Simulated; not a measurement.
An input for a plane-wave PAW code:

```yaml
crystal:
  lattice:
    - [-2.2167585492, 2.2167585492, 5.0144809745]
    - [2.2167585492, -2.2167585492, 5.0144809745]
    - [2.2167585492, 2.2167585492, -5.0144809745]
  atoms:
    - { symbol: Au, position: [0.631928631, 0.631928631, 0.0] }
    - { symbol: Si, position: [0.3795831917, 0.3795831917, 0.0] }
    - { symbol: Si, position: [0.256108991, 0.756108991, 0.5] }
    - { symbol: Si, position: [0.756108991, 0.267386719, 0.511277728] }
    - { symbol: Sr, position: [0.9987712053, 0.9987712053, 0.0] }
basis:
  ecutwfc: 420
  ecutrho_ratio: 4
kpoints:
  mp_grid: { grid: [10, 10, 10] }
hamiltonian:
  xc: pbe
scf:
  occupations: { method: gaussian, width: 0.05 }
output:
  forces: true
  stress: true
  eigenvalues: true
  write_density: true
  write_potential: true
  elf: true
  volumetric_format: npy
```

Launched as:
```sh
dft run input.yaml --threads 4 --pin off --max-ram 7168MiB --backend cpu --events-out ev --progress --plain --runs-dir out
```

The chain of runs began from a structure of the Materials Project database, expanded in volume; all values here are this work's own. Such entries can be computed or ordered models and not known phases.

Question: Predict the main results.

Answer: Pressure 0.1 GPa, gap on the mesh zero (metallic), largest force component 0.332 eV/Å (PBE, scalar-relativistic).

Question: About how long does the run take on 4 threads of Arm Neoverse V2, with other jobs on the host, and how much memory does it need?

Answer: About 21 s, with a peak of 0.82 GiB.

Output, machine lines left out:

```
Pseudopotentials: kind: paw
Pseudopotential: Au, paw, valence charge 19, recommended cutoff 420 eV (normal), Au.paw
Pseudopotential: Si, paw, valence charge 4, recommended cutoff 420 eV (normal), Si.paw
Pseudopotential: Sr, paw, valence charge 10, recommended cutoff 420 eV (normal), Sr.paw
Crystal: 5 atoms, lattice volume = 98.565 Å³
Basis set: ecut = 420 eV, 1961 PW (Γ), exchange–correlation on 80×80×80 points (8 copies of the dense FFT grid, shifted against one another)
Bands: 26, of which v1, the nominal top of the filled ones, is band 21 counted from 1 (20 counted from 0)
Symmetry: 2 space group operations
Space group: Cm (ITA 8), of the structure as read, at distance tolerance 4.6e-5 Å
k-points: 282 of 1000 (time reversal used)
Initial density: superposition of atomic densities (neutral atoms: chi_scale 0, normalization atom), corrected by the library's trained network
Initial wavefunctions: pseudopotential atomic-orbital guess
Functional: x = pbe(κ = 0.804, μ = 0.21951), c = pbe(β = 0.06672)
```

SCF trace (energy estimate counted from the last row):
```
iteration   ΔE (eV)  density residual (eV)
        1  -1.2e-04                1.15e-2
        2  -7.5e-04                4.57e-3
        3  -1.0e-04                5.99e-4
        4   3.0e-06                4.48e-5
        5   1.0e-06                6.52e-6
        6     0.000                4.62e-7
        7     0.000                2.20e-8
```

```
SCF 1 converged in 7 iterations: F = -18602.810767 eV  dr2 = 2.20e-8
SCF converged after 7 iterations
Free energy (F): -18602.810767 eV
E sigma→0 (E₀):  -18602.809910 eV
Entropy (-TS):   -0.001714 eV (-0.343 meV/atom)
Fermi energy:    11.230753 eV
--- Forces (eV/Å), atoms counted from 1 ---
  atom   1  Au     0.23943548     0.00000000    -0.02383956
  atom   2  Si     0.03201431     0.00000000    -0.00165644
  atom   3  Si     0.02670634     0.00000000     0.00196374
  atom   4  Si    -0.33201692     0.00000000     0.01990614
  atom   5  Sr     0.03385921     0.00000000     0.00369492
--- Stress (GPa, compression-positive) ---
        0.110867       0.000000      -0.392025
        0.000000       0.032486       0.000000
       -0.392025       0.000000       0.016384
  P = ⅓ Tr σ = 0.0532 GPa (0.532 kbar)
--- Band table (eV; the first three rows and the last of 282) ---
  k-point 0: bands = ["-95.7206", "-47.1356", "-47.1140", "-47.1039", "-24.1538", "-6.3071", "-6.1837", "-6.1837", "-0.6309", "3.8921", "4.1894", "4.8855", "4.8914", "5.8175", "6.5437", "7.0587", "7.3856", "8.0644", "8.0645", "11.0631", "11.2877", "11.2932", "11.7301", "14.8022", "14.8170", "14.8588"]
  k-point 1: bands = ["-95.7206", "-47.1356", "-47.1140", "-47.1039", "-24.1531", "-6.3043", "-6.1981", "-6.1925", "-0.4776", "3.6999", "4.1803", "4.8191", "4.9260", "5.7757", "6.3924", "7.0672", "7.0921", "8.2827", "8.8203", "10.4071", "10.4280", "11.4602", "12.7198", "13.8484", "14.8282", "15.0385"]
  k-point 2: bands = ["-95.7206", "-47.1356", "-47.1141", "-47.1039", "-24.1513", "-6.2980", "-6.2306", "-6.2155", "-0.0406", "3.2685", "4.0991", "4.7424", "5.0528", "5.6102", "6.1468", "6.8193", "7.0601", "8.4287", "9.4316", "9.4889", "10.2757", "12.3548", "12.8237", "13.9459", "14.9363", "14.9699"]
  k-point 281: bands = ["-95.7206", "-47.1356", "-47.1140", "-47.1039", "-24.1534", "-6.3642", "-6.1865", "-6.1865", "0.0085", "2.9853", "3.7408", "5.0930", "5.1028", "5.1451", "5.8353", "7.5089", "7.5126", "7.7358", "9.9042", "12.3910", "12.6157", "12.6271", "12.9643", "13.4981", "13.4990", "13.7410"]
```

Scalar-relativistic only: spin–orbit splittings of the heavy atoms' levels are missing. The cell is a metal with an odd number of electrons, and spin polarisation wasn't tried.
